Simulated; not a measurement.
# Debugging a calculation of Ti2C

Someone meant to compute Ti2C with PBEsol, plane waves and PAW and wrote this input.

```yaml
crystal:
  lattice:
    - [1.540698181, 0.8895225095, 4.8137698526]
    - [-1.540698181, 0.8895225095, 4.8137698526]
    - [0.0, -1.779045019, 4.8137698526]
  atoms:
    - { symbol: Ti, position: [0.24549783, 0.24549783, 0.24549783] }
    - { symbol: Ti, position: [0.75450217, 0.75450217, 0.75450217] }
    - { symbol: C, position: [0.5, 0.5, 0.5] }
basis:
  ecutwfc: 420
kpoints:
  mp_grid: { grid: [18, 18, 18] }
hamiltonian:
  xc: PW91x
scf:
  occupations: { method: gaussian, width: 0.1 }
output:
  forces: true
  stress: true
  eigenvalues: true
```

Command:

```bash
dft run input.yaml --threads 1 --pin off --max-ram 2560MiB --backend cpu --events-out ev --progress --plain --runs-dir out
```

From the log:

```text
Error: YAML parse error: error: line 15 column 7: hamiltonian.xc: unknown variant `PW91x`, expected one of `lda`, `lda-pw`, `pw92`, `pbe`, `pbesol`, `rpbe`, `revpbe`, `blyp`, `pbe0`, `revpbe0`, `b3lyp`, `b3lyp5`, `hse06`, `wpbeh`, `hiss`, `lc_wpbe`, `cam_b3lyp`, `hf`, `r2scan`, `r2scanh`, `r2scan0`, `r2scan50`
  --> <input>:15:7
   |
13 |   mp_grid: { grid: [18, 18, 18] }
14 | hamiltonian:
15 |   xc: PW91x
   |       ^ hamiltonian.xc: unknown variant `PW91x`, expected one of `lda`, `lda-pw`, `pw92`, `pbe`, `pbesol`, `rpbe`, `revpbe`, `blyp`, `pbe0`, `revpbe0`, `b3lyp`, `b3lyp5`, `hse06`, `wpbeh`, `hiss`, `lc_wpbe`, `cam_b3lyp`, `hf`, `r2scan`, `r2scanh`, `r2scan0`, `r2scan50`
16 | scf:
17 |   occupations: { method: gaussian, width: 0.1 }
   |
```

Question: What is wrong, and how is it cured?

Answer: The fault is a functional's name that the program doesn't know. The name isn't in the program's list. The cure is a listed name.

The change to the input:

```diff
 hamiltonian:
-  xc: PW91x
+  xc: pbesol
```

Result of the mended run: a pressure of -4.69 GPa, a largest force of 0.199 eV/Å, no gap.

The mended run took 24 s on 1 thread of Arm Neoverse V1, with other jobs on the host, peak memory 0.57 GiB.